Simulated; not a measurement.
Runs of the program on GdCu. It takes space group Pm-3m (No. 221, cubic). Conventional cell: a = 3.502 Å, b = 3.502 Å, c = 3.502 Å, α = 90.00°, β = 90.00°, γ = 90.00°. Gd (site symmetry m-3m) is surrounded by 8 Cu at 3.03 Å. Cu (site symmetry m-3m) has 8 Gd at 3.03 Å as nearest neighbours.

```csv
level,gap on the mesh (eV),pressure (GPa),moment (μB),relaxed volume (Å³/atom)
PBEsol+D3(BJ)-ATM,none,0.0,7.14,19.42
PBEsol,none,0.0,7.14,20.39
PBEsol+D3(BJ),none,0.0,7.14,(a)
PBEsol+D4,none,0.0,7.14,19.90
```

Alike in all rows: task relaxation of cell and atoms; potentials or basis built-in PAW; spin collinear, ferromagnetic start; cell relaxed; k mesh 8 × 8 × 8; cutoff (eV) 420; smearing fermi-dirac 0.05 eV.

Q: Estimate the missing entries.

A: (a) 19.23.

Caveats: the plane-wave basis is chosen anew once the cell has moved, so the energies of steps on either side of that aren't comparable; spin-orbit coupling is left out, which moves the levels of the heavy elements; without U or exact exchange the f levels are misplaced, which can close gaps and shift moments and volumes; the PAW data sets come from PBE, with cores solved anew for the run's functional, which leaves a small shift of forces and pressure; pairwise dispersion overbinds metals, which lowers pressure and volume (some runs).

A k mesh can miss the band edges, and the runs leave out spin-orbit coupling on Gd.

A gap of «none» marks a metal or a gap under the smearing width.

Cost: 4 timed runs behind this (inputs of 2 atoms) took 16 to 20 s of wall time each, on 2 threads of Arm Neoverse V1. Of these: PBEsol cell relaxation, 16 s; PBEsol+D4 cell relaxation, 17 s; PBEsol+D3(BJ) cell relaxation, 18 s. Each time covers all that its run computed. The hosts were shared, so the times are rough. The program was a development build.
